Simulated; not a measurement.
**Zone-centre phonons of YSe: input and output**

These are results of an electronic-structure code, DFT PBEsol, scalar-relativistic, plane waves, PAW, not measurements.

Launched with:
```bash
dft run input.yaml --threads 1 --pin off --max-ram 3072MiB --backend cpu --events-out ev --progress --plain --runs-dir out
```

Input (bare energies are in eV):
```yaml
crystal:
  lattice:
    - [0.0, 2.8465318577, 2.8465318577]
    - [2.8465318577, 0.0, 2.8465318577]
    - [2.8465318577, 2.8465318577, 0.0]
  atoms:
    - { symbol: "Y", position: [0.0, 0.0, 0.0] }
    - { symbol: Se, position: [0.5, 0.5, 0.5] }
basis:
  ecutwfc: 420
kpoints:
  mp_grid: { grid: [12, 12, 12] }
hamiltonian:
  xc: pbesol
scf:
  occupations: { method: fermi_dirac, width: 0.15 }
output:
  eigenvalues: true
phonons:
  method: dfpt
  eigenvectors: true
```

Results section of the output:
```
--- Phonons (Γ-DFPT): 2 representative perturbations + reference, on 163 of 1728 k-points (Σ response iterations 6) ---
  k mesh reduced under 8 symmetry operations, with k and −k counted as one. Each operation leaves every solved perturbation unchanged. A smaller set is not used because it would not reduce the number of displacements ...
  ASR residual: 3.595e-4 → 0.000e0 eV/Å²; symmetrization residual: 8.628e-6 eV/Å²
  ASR residual per site (eV/Å²): 3.60e-4 6.30e-5
  Γ frequencies (cm⁻¹): 0.00 0.00 0.00 210.57 210.57 210.57
  non-analytic LO–TO correction: not included (Born effective charges unavailable; polar crystals: no LO–TO splitting at Γ)
```

It took 48 s on 1 thread of Arm Neoverse V1, on a shared host, peak memory 0.73 GiB.

In a metal, frequencies and elastic constants depend on the k mesh and the smearing, soft modes and shear constants most. Spin polarisation was left out, and a magnetic state may lie lower.